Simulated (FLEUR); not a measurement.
# NbRu (P4/mmm) in FLEUR: further runs

Runs on NbRu. Level: LDA. Tasks: band structure, equation of state.

Everything below comes from runs of FLEUR MaX-R8.1 (later development tree). Logs are shortened: lines on timing, memory, paths and dates and some standing lists are left out, and cuts for length are marked.

## 1. The crystal as given

It takes space group P4/mmm (No. 123, tetragonal). The conventional cell has a = 3.000 Å, b = 3.000 Å, c = 3.380 Å, α = 90.00°, β = 90.00°, γ = 90.00°. Ru (site symmetry 4/mmm) is surrounded by 8 Nb at 2.71 Å and 4 Ru at 3.00 Å. Around Nb (site symmetry 4/mmm) lie 8 Ru at 2.71 Å and 4 Nb at 3.00 Å.

## 2. Band structure, LDA

Contents of inp.xml:

```xml
<?xml version="1.0" encoding="UTF-8" standalone="no"?>
<fleurInput fleurInputVersion="0.39">
   <comment>
      NbRu                                                                                                
   </comment>
   <calculationSetup>
      <cutoffs Kmax="4.14" Gmax="12.8" GmaxXC="12.8" numbands="0"/>
      <scfLoop itmax="60" minDistance="0.00001" maxIterBroyd="15" imix="Anderson" alpha="0.05" precondParam="0.0" spinf="2.0" sdNocoIR="T"/>
      <coreElectrons ctail="T" frcor="F" kcrel="0" coretail_lmax="0"/>
      <xcFunctional name="vwn" relativisticCorrections="F"/>
      <magnetism jspins="1"/>
      <soc l_soc="F" theta="0.0" phi="0.0" spav="F"/>
      <expertModes spex="0" secvar="F"/>
      <geometryOptimization l_f="F" forcealpha="1.0" forcemix="BFGS" epsdisp="0.00001" epsforce="0.00001"/>
      <ldaU l_linMix="F" mixParam="0.05" spinf="1.0"/>
   </calculationSetup>
   <cell>
      <bzIntegration valenceElectrons="29.0" mode="hist" fermiSmearingEnergy="0.00183747">
         <kPointListSelection listName="default-1"/>
         <!-- k-points included here -->
         <xi:include xmlns:xi="http://www.w3.org/2001/XInclude" href="kpts.xml"> </xi:include>
      </bzIntegration>
      <!-- symmetry operations included here -->
      <xi:include xmlns:xi="http://www.w3.org/2001/XInclude" href="sym.xml"> </xi:include>
      <bulkLattice scale="1.0">
         <bravaisMatrix>
[... 35 lines left out ...]
         <lo type="SCLO" l="0" n="4" eDeriv="0"/>
         <lo type="SCLO" l="1" n="4" eDeriv="0"/>
         <lo type="SCLO" l="1" n="4" eDeriv="1"/>
         <lo type="SCLO" l="2" n="4" eDeriv="2"/>
         <lo type="SCLO" l="3" n="4" eDeriv="2"/>
      </species>
   </atomSpecies>
   <atomGroups>
      <atomGroup species="Ruthenium (Ru)">
         <relPos label="                   1">1.000/2.000 1.000/2.000 1.000/2.000</relPos>
         <force calculate="T" relaxXYZ="TTT"/>
      </atomGroup>
      <atomGroup species="Niobium (Nb)">
         <relPos label="                   2">.0000000000 .0000000000 .0000000000</relPos>
         <force calculate="T" relaxXYZ="TTT"/>
      </atomGroup>
   </atomGroups>
   <output dos="F" band="F" slice="F">
      <checks vchk="F" cdinf="F"/>
      <bandDOS minEnergy="-.5*Htr" maxEnergy="0.5*Htr" sigma="0.015" storeEVData="T"/>
      <vacuumDOS vacdos="F" integ="F" star="F" nstars="0" locx1="0.0" locy1="0.0" locx2="0.0" locy2="0.0" nstm="0" tworkf="0.0"/>
      <unfoldingBand unfoldBand="F" supercellX="1" supercellY="1" supercellZ="1"/>
      <plotting iplot="0" polar="F">
         <plot TwoD="T" vec1="  1.0  0.0  0.0" vec2="  0.0  1.0  0.0" vec3="  0.0  0.0  1.0" zero="  0.0  0.0  0.0" file="plot"/>
      </plotting>
      <chargeDensitySlicing numkpt="0" minEigenval="0.0" maxEigenval="0.0" nnne="0" pallst="F"/>
      <specialOutput eonly="F"/>
      <moessbauerParams electricFieldGradient="T" isomerShift="T" coreHyperfine="T" valenceHyperfine="T"/>
      <magneticCircularDichroism mcd="F" energyLo="-10.0" energyUp="0.0"/>
   </output>
  <!-- We include the file relax.xml here to enable relaxations (see documentation) -->
  <xi:include xmlns:xi="http://www.w3.org/2001/XInclude" href="relax.xml"> <xi:fallback/> </xi:include>
</fleurInput>
```

Contents of crystal.txt:

```
NbRu
&input cartesian=F /
3.0000000000  0.0000000000  0.0000000000
0.0000000000  3.0000000000  0.0000000000
0.0000000000  0.0000000000  3.3800000000
1.8897261246
1.0 1.0 1.0

2
44 0.5000000000  0.5000000000  0.5000000000
41 0.0000000000  0.0000000000  0.0000000000

&kpt div1=9 div2=9 div3=8 gamma=T /
```

Contents of inp.xml (bands):

```
<?xml version="1.0" encoding="UTF-8" standalone="no"?>
<fleurInput fleurInputVersion="0.39">
   <comment>
      NbRu                                                                                                
   </comment>
   <calculationSetup>
      <cutoffs Kmax="4.14" Gmax="12.8" GmaxXC="12.8" numbands="0"/>
      <scfLoop itmax="60" minDistance="0.00001" maxIterBroyd="15" imix="Anderson" alpha="0.05" precondParam="0.0" spinf="2.0" sdNocoIR="T"/>
      <coreElectrons ctail="T" frcor="F" kcrel="0" coretail_lmax="0"/>
      <xcFunctional name="vwn" relativisticCorrections="F"/>
      <magnetism jspins="1"/>
      <soc l_soc="F" theta="0.0" phi="0.0" spav="F"/>
      <expertModes spex="0" secvar="F"/>
      <geometryOptimization l_f="F" forcealpha="1.0" forcemix="BFGS" epsdisp="0.00001" epsforce="0.00001"/>
      <ldaU l_linMix="F" mixParam="0.05" spinf="1.0"/>
   </calculationSetup>
   <cell>
      <bzIntegration valenceElectrons="29.0" mode="hist" fermiSmearingEnergy="0.00183747">
         <kPointListSelection listName="path-1"/>
         <!-- k-points included here -->
         <xi:include xmlns:xi="http://www.w3.org/2001/XInclude" href="kpts.xml"> </xi:include>
      </bzIntegration>
      <!-- symmetry operations included here -->
      <xi:include xmlns:xi="http://www.w3.org/2001/XInclude" href="sym.xml"> </xi:include>
      <bulkLattice scale="1.0">
         <bravaisMatrix>
[... 34 lines left out ...]
         <energyParameters s="5" p="5" d="4" f="4"/>
         <lo type="SCLO" l="0" n="4" eDeriv="0"/>
         <lo type="SCLO" l="1" n="4" eDeriv="0"/>
         <lo type="SCLO" l="1" n="4" eDeriv="1"/>
         <lo type="SCLO" l="2" n="4" eDeriv="2"/>
         <lo type="SCLO" l="3" n="4" eDeriv="2"/>
      </species>
   </atomSpecies>
   <atomGroups>
      <atomGroup species="Ruthenium (Ru)">
         <relPos label="                   1">1.000/2.000 1.000/2.000 1.000/2.000</relPos>
         <force calculate="T" relaxXYZ="TTT"/>
      </atomGroup>
      <atomGroup species="Niobium (Nb)">
         <relPos label="                   2">.0000000000 .0000000000 .0000000000</relPos>
         <force calculate="T" relaxXYZ="TTT"/>
      </atomGroup>
   </atomGroups>
   <output dos="F" band="T" slice="F">
      <checks vchk="F" cdinf="F"/>
      <bandDOS minEnergy="-.5*Htr" maxEnergy="0.5*Htr" sigma="0.015" storeEVData="T"/>
      <vacuumDOS vacdos="F" integ="F" star="F" nstars="0" locx1="0.0" locy1="0.0" locx2="0.0" locy2="0.0" nstm="0" tworkf="0.0"/>
      <unfoldingBand unfoldBand="F" supercellX="1" supercellY="1" supercellZ="1"/>
      <plotting iplot="0" polar="F">
         <plot TwoD="T" vec1="  1.0  0.0  0.0" vec2="  0.0  1.0  0.0" vec3="  0.0  0.0  1.0" zero="  0.0  0.0  0.0" file="plot"/>
      </plotting>
      <chargeDensitySlicing numkpt="0" minEigenval="0.0" maxEigenval="0.0" nnne="0" pallst="F"/>
      <specialOutput eonly="F"/>
      <moessbauerParams electricFieldGradient="T" isomerShift="T" coreHyperfine="T" valenceHyperfine="T"/>
      <magneticCircularDichroism mcd="F" energyLo="-10.0" energyUp="0.0"/>
   </output>
  <!-- We include the file relax.xml here to enable relaxations (see documentation) -->
  <xi:include xmlns:xi="http://www.w3.org/2001/XInclude" href="relax.xml"> <xi:fallback/> </xi:include>
</fleurInput>
```

Potentials or basis: all-electron, FLAPW.

Started as:

```sh
$ inpgen -f crystal.txt -profile fastHighL
$ # inp.xml edited to the form shown
$ fleur_MPI
$ fleur_MPI   # second run, on inp.xml (bands)
```

Standard output:

```text
Welcome to FLEUR        (www.flapw.de)
      MaX-Release 8.1          (www.max-centre.eu)

 ========== k-point set info ==========
 Selected k-point list: default-1
 k-point list type: mesh
 9 x 9 x 8
 Number of k points: 75

 ------------Calculation Setup---------------------------
 Number of MPI-tasks      :            1
 Number of PE/node        :            1
 Number of OMP-threads    :            1
 Most efficient MPI parallelization for:
           1           3           5          15          25          75
 Additional eigenvalue parallelization possible
 Number of basis functions:          331
 Approximate size of matrices (H+S) per k-point:         0.002 GB
 --------------------------------------------------------
 Iteration:     1   Distance:      15.72367262 me/bohr^3
 Iteration:     2   Distance:      14.43705177 me/bohr^3
 Iteration:     3   Distance:       6.52503428 me/bohr^3
 Iteration:     4   Distance:       5.26854346 me/bohr^3
 Iteration:     5   Distance:       5.00330813 me/bohr^3
 Iteration:     6   Distance:       2.38686421 me/bohr^3
 Iteration:     7   Distance:       1.15130270 me/bohr^3
 Iteration:     8   Distance:       0.28233674 me/bohr^3
 Iteration:     9   Distance:       0.07386199 me/bohr^3
 Iteration:    10   Distance:       0.05404179 me/bohr^3
 Iteration:    11   Distance:       0.02739372 me/bohr^3
 Iteration:    12   Distance:       0.00544706 me/bohr^3
 Iteration:    13   Distance:       0.00515475 me/bohr^3
 Iteration:    14   Distance:       0.00063129 me/bohr^3
 Iteration:    15   Distance:       0.00009859 me/bohr^3
 Iteration:    16   Distance:       0.00008662 me/bohr^3
 Iteration:    17   Distance:       0.00007067 me/bohr^3
 Iteration:    18   Distance:       0.00002352 me/bohr^3
 Iteration:    19   Distance:       0.00000524 me/bohr^3

 ********************************************************************
 Run finished successfully
 Stop message:
   all done
 ********************************************************************
```

Wall time 41 s (1 thread of Intel Xeon 6975P-C (Granite Rapids), shared host); peak memory 0.06 GiB.

What came out:

```yaml
Free_energy: -227049.9867 eV
Band_gap_along_the_path: none (metal or under the smearing width)
Valence_electrons_inside_the_program's_atomic_spheres: Ru 14.40; Nb 10.65 (radii Ru 2.37, Nb 2.37 bohr)
```

Levels at the corners of the path, in eV from the Fermi level:
| point | band 13 | band 14 | band 15 | band 16 | band 17 | band 18 |
| --- | --- | --- | --- | --- | --- | --- |
| Γ | -2.37 | -1.34 | 0.24 | 1.72 | 3.84 | 4.06 |
| X | -2.14 | -1.83 | -1.12 | -0.93 | 0.24 | 1.97 |
| M | 0.53 | 1.29 | 2.18 | 2.18 | 2.88 | 4.41 |
| Γ | -2.37 | -1.34 | 0.24 | 1.72 | 3.84 | 4.06 |
| Z | -1.64 | -1.64 | -0.64 | 0.17 | 0.62 | 0.62 |
| R | -0.91 | 0.75 | 0.77 | 1.19 | 1.36 | 3.69 |
| A | -2.54 | -2.54 | -0.29 | 0.56 | 3.20 | 4.48 |
| Z | -1.64 | -1.64 | -0.64 | 0.17 | 0.62 | 0.62 |
| X | -2.14 | -1.83 | -1.12 | -0.93 | 0.24 | 1.97 |
| R | -0.91 | 0.75 | 0.77 | 1.19 | 1.36 | 3.69 |
| M | 0.53 | 1.29 | 2.18 | 2.18 | 2.88 | 4.41 |
| A | -2.54 | -2.54 | -0.29 | 0.56 | 3.20 | 4.48 |

Core levels (eV from the Fermi level):
```
atom                                                                                                                             levels
1 Ru  1s1/2 -21893.6, 2s1/2 -3145.1, 2p1/2 -2907.7, 2p3/2 -2777.0, 3s1/2 -550.4, 3p1/2 -458.3, 3p3/2 -436.1, 3d3/2 -272.3, 3d5/2 -268.0
2 Nb  1s1/2 -18769.7, 2s1/2 -2622.9, 2p1/2 -2408.5, 2p3/2 -2312.9, 3s1/2 -434.3, 3p1/2 -353.6, 3p3/2 -338.1, 3d3/2 -194.9, 3d5/2 -192.0
```

## 3. Equation of state, LDA, 14.30 Å³/atom (volume scaled by 0.94)

Changes to inp.xml since step 2:

```diff
@@ -6,3 +6,3 @@
    <calculationSetup>
-      <cutoffs Kmax="4.14" Gmax="12.8" GmaxXC="12.8" numbands="0"/>
+      <cutoffs Kmax="4.26" Gmax="13.2" GmaxXC="13.2" numbands="0"/>
       <scfLoop itmax="60" minDistance="0.00001" maxIterBroyd="15" imix="Anderson" alpha="0.05" precondParam="0.0" spinf="2.0" sdNocoIR="T"/>
@@ -24,3 +24,3 @@
       <xi:include xmlns:xi="http://www.w3.org/2001/XInclude" href="sym.xml"> </xi:include>
-      <bulkLattice scale="1.0">
+      <bulkLattice scale="0.9795861087">
          <bravaisMatrix>
@@ -34,3 +34,3 @@
       <species name="Ruthenium (Ru)" element="Ru" atomicNumber="44">
-         <mtSphere radius="2.37" gridPoints="783" logIncrement="0.016"/>
+         <mtSphere radius="2.3" gridPoints="783" logIncrement="0.016"/>
          <atomicCutoffs lmax="9" lnonsphr="9"/>
@@ -51,3 +51,3 @@
       <species name="Niobium (Nb)" element="Nb" atomicNumber="41">
-         <mtSphere radius="2.37" gridPoints="783" logIncrement="0.016"/>
+         <mtSphere radius="2.3" gridPoints="783" logIncrement="0.016"/>
          <atomicCutoffs lmax="9" lnonsphr="9"/>
```

Potentials or basis: all-electron, FLAPW.

Started as:

```sh
$ inpgen -f crystal.txt -profile fastHighL
$ # inp.xml edited to the form shown
$ fleur_MPI
```

Standard output:

```text
Welcome to FLEUR        (www.flapw.de)
      MaX-Release 8.1          (www.max-centre.eu)

 ========== k-point set info ==========
 Selected k-point list: default-1
 k-point list type: mesh
 9 x 9 x 8
 Number of k points: 75

 ------------Calculation Setup---------------------------
 Number of MPI-tasks      :            1
 Number of PE/node        :            1
 Number of OMP-threads    :            1
 Most efficient MPI parallelization for:
           1           3           5          15          25          75
 Additional eigenvalue parallelization possible
 Number of basis functions:          331
 Approximate size of matrices (H+S) per k-point:         0.002 GB
 --------------------------------------------------------
 Iteration:     1   Distance:      15.76023234 me/bohr^3
 Iteration:     2   Distance:      14.44843781 me/bohr^3
 Iteration:     3   Distance:       5.73115895 me/bohr^3
 Iteration:     4   Distance:       5.07913849 me/bohr^3
 Iteration:     5   Distance:       4.91899063 me/bohr^3
 Iteration:     6   Distance:       1.02676115 me/bohr^3
 Iteration:     7   Distance:       0.85032750 me/bohr^3
 Iteration:     8   Distance:       0.07581397 me/bohr^3
 Iteration:     9   Distance:       0.06723357 me/bohr^3
 Iteration:    10   Distance:       0.01692869 me/bohr^3
 Iteration:    11   Distance:       0.01377837 me/bohr^3
 Iteration:    12   Distance:       0.00577207 me/bohr^3
 Iteration:    13   Distance:       0.00091914 me/bohr^3
 Iteration:    14   Distance:       0.00054929 me/bohr^3
 Iteration:    15   Distance:       0.00004411 me/bohr^3
 Iteration:    16   Distance:       0.00003673 me/bohr^3
 Iteration:    17   Distance:       0.00002773 me/bohr^3
 Iteration:    18   Distance:       0.00001062 me/bohr^3
 Iteration:    19   Distance:       0.00000167 me/bohr^3

 ********************************************************************
 Run finished successfully
 Stop message:
   all done
 ********************************************************************
```

Run time: 35 s. Hardware: 1 thread of Intel Xeon 6975P-C (Granite Rapids), shared host; peak memory 0.08 GiB.

What came out:

| Item | Value |
| --- | --- |
| Free energy | -227049.8917 eV |
| Band gap on the k mesh | none (metal or under the smearing width) |
| Valence electrons inside the program's atomic spheres | Ru 14.23; Nb 10.53 (radii Ru 2.3, Nb 2.3 bohr) |

## 4. Equation of state, LDA, 14.60 Å³/atom (volume scaled by 0.96)

Changes to inp.xml since step 3:

```diff
@@ -24,3 +24,3 @@
       <xi:include xmlns:xi="http://www.w3.org/2001/XInclude" href="sym.xml"> </xi:include>
-      <bulkLattice scale="0.9795861087">
+      <bulkLattice scale="0.9864848297">
          <bravaisMatrix>
```

Started as:

```sh
$ inpgen -f crystal.txt -profile fastHighL
$ # inp.xml edited to the form shown
$ fleur_MPI
```

Run time: 46 s. Hardware: 1 thread of Intel Xeon 6975P-C (Granite Rapids), shared host; peak memory 0.09 GiB.

It converged, with:

```
Free energy                                           : -227049.9473 eV
Band gap on the k mesh                                : none (metal or under the smearing width)
Valence electrons inside the program's atomic spheres : Ru 14.20; Nb 10.50 (radii Ru 2.3, Nb 2.3 bohr)
```

## 5. Equation of state, LDA, 15.21 Å³/atom

Changes to inp.xml since step 4:

```diff
@@ -24,3 +24,3 @@
       <xi:include xmlns:xi="http://www.w3.org/2001/XInclude" href="sym.xml"> </xi:include>
-      <bulkLattice scale="0.9864848297">
+      <bulkLattice scale="1.0000000000">
          <bravaisMatrix>
```

Started as:

```sh
$ inpgen -f crystal.txt -profile fastHighL
$ # inp.xml edited to the form shown
$ fleur_MPI
```

Run time: 40 s. Hardware: 1 thread of Intel Xeon 6975P-C (Granite Rapids), shared host; peak memory 0.09 GiB.

The run converged. Its results:

```yaml
Free_energy: -227049.9863 eV
Band_gap_on_the_k_mesh: none (metal or under the smearing width)
Valence_electrons_inside_the_program's_atomic_spheres: Ru 14.13; Nb 10.43 (radii Ru 2.3, Nb 2.3 bohr)
```

## 6. Equation of state, LDA, 15.82 Å³/atom (volume scaled by 1.04)

Changes to inp.xml since step 5:

```diff
@@ -24,3 +24,3 @@
       <xi:include xmlns:xi="http://www.w3.org/2001/XInclude" href="sym.xml"> </xi:include>
-      <bulkLattice scale="1.0000000000">
+      <bulkLattice scale="1.0131594038">
          <bravaisMatrix>
```

Potentials or basis: all-electron, FLAPW.

Started as:

```sh
$ inpgen -f crystal.txt -profile fastHighL
$ # inp.xml edited to the form shown
$ fleur_MPI
```

It took 41 s on 1 thread of Intel Xeon 6975P-C (Granite Rapids), shared host; peak memory 0.09 GiB.

Results (log left out):

* Free energy: -227049.9447 eV
* Band gap on the k mesh: none (metal or under the smearing width)
* Valence electrons inside the program's atomic spheres: Ru 14.07; Nb 10.36 (radii Ru 2.3, Nb 2.3 bohr)

## 7. Equation of state, LDA, 16.12 Å³/atom (volume scaled by 1.06)

Changes to inp.xml since step 6:

```diff
@@ -24,3 +24,3 @@
       <xi:include xmlns:xi="http://www.w3.org/2001/XInclude" href="sym.xml"> </xi:include>
-      <bulkLattice scale="1.0131594038">
+      <bulkLattice scale="1.0196128224">
          <bravaisMatrix>
```

Started as:

```sh
$ inpgen -f crystal.txt -profile fastHighL
$ # inp.xml edited to the form shown
$ fleur_MPI
```

Wall time 43 s (1 thread of Intel Xeon 6975P-C (Granite Rapids), shared host); peak memory 0.09 GiB.

It converged, with:

```yaml
Free_energy: -227049.8985 eV
Band_gap_on_the_k_mesh: none (metal or under the smearing width)
Valence_electrons_inside_the_program's_atomic_spheres: Ru 14.05; Nb 10.34 (radii Ru 2.3, Nb 2.3 bohr)
```

## 8. Equation of state, LDA

Potentials or basis: all-electron, FLAPW.

This step only gathers the single runs of the series.

Results:

| Property | Result |
| --- | --- |
| Equilibrium volume | 15.18 Å³/atom |
| Bulk modulus at fixed shape and positions | 267 GPa |
| Pressure derivative of the bulk modulus | 4.2 (rough: it moves with the points fitted) |

Energy against volume, from the lowest point:
| volume (Å³/atom) | energy (meV/atom) |
| --- | --- |
| 14.297 | 47.28 |
| 14.602 | 19.52 |
| 15.210 | 0.00 |
| 15.818 | 20.81 |
| 16.123 | 43.92 |

Caveat: the cell was scaled at fixed shape and fractional positions, which overstates the stiffness of a crystal with free parameters, most of all of layers and chains.
